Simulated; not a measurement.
The following input was run with an electronic-structure code.

```yaml
crystal:
  lattice:
    - [5.4313155574, 0.0, 0.0]
    - [0.0, 5.4313155574, 0.0]
    - [0.0, 0.0, 26.0138800921]
  atoms:
    - { symbol: F, position: [0.4213003875, 0.2761338604, 0.661291931] }
    - { symbol: C, position: [0.1897667326, 0.273102771, 0.6787827855] }
    - { symbol: F, position: [0.0771702588, 0.0682020373, 0.6627014494] }
    - { symbol: F, position: [0.1919791586, 0.2778534686, 0.7301718591] }
    - { symbol: F, position: [0.0688770507, 0.4701260572, 0.6611791984] }
basis:
  ecutwfc: 420
kpoints:
  mp_grid: { grid: [4, 4, 1] }
hamiltonian:
  xc: pbe
  dispersion: d3bj
scf:
  occupations: { method: gaussian, width: 0.1 }
output:
  forces: true
  eigenvalues: true
  write_density: true
  volumetric_format: npy
efield:
  axis: 3
  dipole_correction: true
  ramp_width: 0.04
```

Command:
```bash
dft run input.yaml --threads 4 --pin off --max-ram 10240MiB --backend cpu --events-out ev --progress --plain --runs-dir out
```

Level of theory: DFT PBE+D3(BJ), scalar-relativistic, plane waves, PAW.

Part of what the program printed, abridged (final results; tables in files aren't shown):

```
SCF 1 converged in 7 iterations: F = -3482.773894 eV  dr2 = 2.46e-8
SCF converged after 7 iterations
Free energy (F): -3482.773894 eV
Harris-Foulkes:  -3482.773895 eV  (|F-HF|=1.08e-8)
Internal energy: -3482.773894 eV  (E = F + TS)
E sigma→0 (E₀):  -3482.773894 eV
Fermi energy:    -5.183759 eV
Dipole field:    D = -0.000800 V/Å  (p = -0.003394 e·Å, saw-weighted, corrected)
Work function:   Φ+ = 5.8205 eV   Φ− = 5.7997 eV
Levels:          The Fermi level and band energies are counted from a zero that moves with the ramp; work functions are not
--- Per-component energies (eV) ---
  E_band       = -553.054660
  E_kinetic    = 910.609168
  E_local      = -15305.056384  (includes V_loc(G=0)·N_el)
  E_nonlocal   = 318.320920
  E_hartree    = 7128.071755
  E_xc         = -362.776426
  E_vxc        = -462.941303  (∫ρ·V_xc dr)
  E_paw        = -900.628681  (= ΣΔE_a)
  E_vpaw       = -270.134768  (= ΣTr[D̂ρ^β])
  E_aug_tail   = 0.008181  (compensation charges beyond the density's cutoff)
  E_efield     = 0.000001  (sawtooth field / dipole correction)
  E_vefield    = -0.011221  (∫n·V_field dr)
  E_ewald      = 4728.745643
  E_disp       = -0.068073  (pairwise vdW)
  E_smearing   =  0.000000  (= −TS)
--- Forces (eV/Å), atoms counted from 1 ---
  atom   1  F     -0.02330179     0.00557363    -0.00995602
  atom   2  C     -0.01153625    -0.00858821     0.03343830
  atom   3  F      0.01699357     0.02603105     0.00033633
  atom   4  F      0.00048766    -0.00863075    -0.00669426
  atom   5  F      0.01733651    -0.01437592    -0.01714116
--- Band table (eV; the first three rows and the last of 10) ---
  k-point 0: bands = ["-34.0411", "-31.1447", "-31.1351", "-31.1335", "-17.7131", "-15.2903", "-15.2624", "-15.2128", "-11.5791", "-11.5303", "-11.0485", "-10.9899", "-10.9707", "-9.8165", "-9.8063", "-9.7756", "-0.6068", "0.3978", "0.6470", "1.1016", "1.1903"]
  k-point 1: bands = ["-34.0395", "-31.1468", "-31.1378", "-31.1325", "-17.6888", "-15.2827", "-15.2623", "-15.2159", "-11.5604", "-11.5425", "-11.0408", "-11.0347", "-10.9799", "-9.8347", "-9.8088", "-9.7993", "-0.2421", "0.7021", "0.9669", "1.4141", "1.5107"]
  k-point 2: bands = ["-34.0378", "-31.1497", "-31.1389", "-31.1322", "-17.6642", "-15.2785", "-15.2634", "-15.2139", "-11.5540", "-11.5360", "-11.1120", "-11.0271", "-10.9708", "-9.8633", "-9.8238", "-9.7972", "0.7301", "0.8235", "1.5722", "1.6342", "1.9237"]
  k-point 9: bands = ["-34.0357", "-31.1508", "-31.1431", "-31.1314", "-17.6464", "-15.2875", "-15.2377", "-15.2125", "-11.5699", "-11.5228", "-11.1056", "-11.0830", "-11.0120", "-9.8385", "-9.8158", "-9.8079", "1.7187", "2.0110", "2.0581", "2.1375", "2.6762"]
```

The calculation finished and met its thresholds.

Time: 2.9 s on 4 threads of Intel(R) Xeon(R) Platinum 8488C (Sapphire Rapids), with other jobs on the host, peak memory 0.97 GiB.